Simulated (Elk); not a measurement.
# MoSe2 in Elk: the effect of functional

MoSe2:

```xyz
6
Lattice="3.2880 0.0000 0.0000 -1.6440 2.8475 0.0000 0.0000 0.0000 12.9000" Properties=species:S:1:pos:R:3 pbc="T T T"
Mo    1.6440    0.9492    9.6750
Mo    0.0000    1.8983    3.2250
Se    1.6440    0.9492    4.8375
Se    0.0000    1.8983   11.2875
Se    1.6440    0.9492    1.6125
Se    0.0000    1.8983    8.0625
```

Alike in all runs:

- Program: Elk 11.2.3 (patched build)
- Task: band structure
- Potentials or basis: APW+lo
- rgkmax: 8
- k mesh: 9 × 9 × 2
- Occupations: fermi-dirac, width 0.05 eV
- Spin: no spin polarisation

**Question.** One run gave: gap on the mesh 0.98 eV. Which functional did it use?
A. TB-mBJ
B. PBEsol
C. LDA

**Answer.** A.

| functional | gap on the mesh (eV) |
| --- | --- |
| PBEsol | 0.87 |
| LDA | 0.86 |
| TB-mBJ | 0.98 |

Caveats: some core charge leaks from the spheres; this is a model potential without an energy functional, so only levels have meaning (some runs).

A k mesh can miss the band edges.

Wall time of the runs with 6 atoms in the input: LDA band structure, 2.5 min; PBEsol band structure, 3.2 min; TB-mBJ band structure, 29 min. They ran on 8 threads of Intel Xeon at 2.5 GHz (Skylake/Cascade Lake). The times give a sense of scale, and aren't a controlled comparison. The hosts were shared, so the times are rough.
